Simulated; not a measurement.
Level of theory: DFT PBE, scalar-relativistic, plane waves, PAW. Cutoff 420 eV, Γ-centred meshes of about 0.25 Å⁻¹ or finer for metals and 0.3 Å⁻¹ for insulators (2π included), Gaussian smearing. No spin polarisation.

Relaxed structures of LaPt₂, with energies over the first row. Coordination counts all near atoms (those within 1.25 times the shortest distance at each site; a plus sign parts nearer from farther groups; a slash parts the counts of unlike sites).

```csv
#,form,sites,V (Å³/atom),coordination,ΔE (meV/atom)
1,"AlB2 type, P6/mmm",La 1a; Pt 2d,23.3,"La 12+2, Pt 3",0
2,"Cu2Sb type, P4/nmm","La 2c; Pt 2a, 2c",22.0,"La 9, Pt 9/12",74
```

A further structure, relaxed alike:

```cif
data_structure
_symmetry_space_group_name_H-M 'P 1'
_symmetry_Int_Tables_number 1
_cell_length_a 5.5593
_cell_length_b 5.5593
_cell_length_c 5.5593
_cell_angle_alpha 60.000
_cell_angle_beta 60.000
_cell_angle_gamma 60.000
_cell_volume 121.49
loop_
_atom_site_label
_atom_site_type_symbol
_atom_site_fract_x
_atom_site_fract_y
_atom_site_fract_z
_atom_site_occupancy
La1 La 0.00000 0.00000 0.00000 1
La2 La 0.25000 0.25000 0.25000 1
Pt1 Pt 0.62500 0.62500 0.62500 1
Pt2 Pt 0.12500 0.62500 0.62500 1
Pt3 Pt 0.62500 0.62500 0.12500 1
Pt4 Pt 0.62500 0.12500 0.62500 1
```

Problem. Where does it fall in the ranking, and at what energy?

Solution. It is the lowest, 89 meV/atom below row 1, with space group Fd-3m (No. 227) and 20.2 Å³/atom; it is of the cubic Laves (C15) type. Counting all near atoms, this cell has La 16, Pt 6+6 and row 1 has La 12+2, Pt 3. Around La lie 12 Pt at 3.26 Å and 4 La at 3.40 Å; Pt is surrounded by 6 Pt at 2.78 Å and 6 La at 3.26 Å.

These runs have no spin–orbit coupling, which can matter for Pt. A magnetic state wasn't ruled out in cells without spin, among them P6/mmm. Cells relaxed within their symmetry can be saddle points. The further cell has the structure into which a cell as deposited in COD relaxes. Some candidate types were left out of the draw beforehand, so a known form may be missing.

Wall-clock times, where recorded: PBE cell relaxation (5 runs, 3 to 6 atoms), 28 to 93 s each on one thread; PBE phonon run, 15 min on 3 threads. They ran on AMD EPYC 7R43 (Zen 3). Launch command of the longest: `dft run input.yaml --threads 3 --pin off --max-ram 7680MiB --backend cpu --events-out ev --progress --plain --runs-dir out`. This isn't a like-for-like benchmark. The hosts were shared with other jobs. The program was a development build.
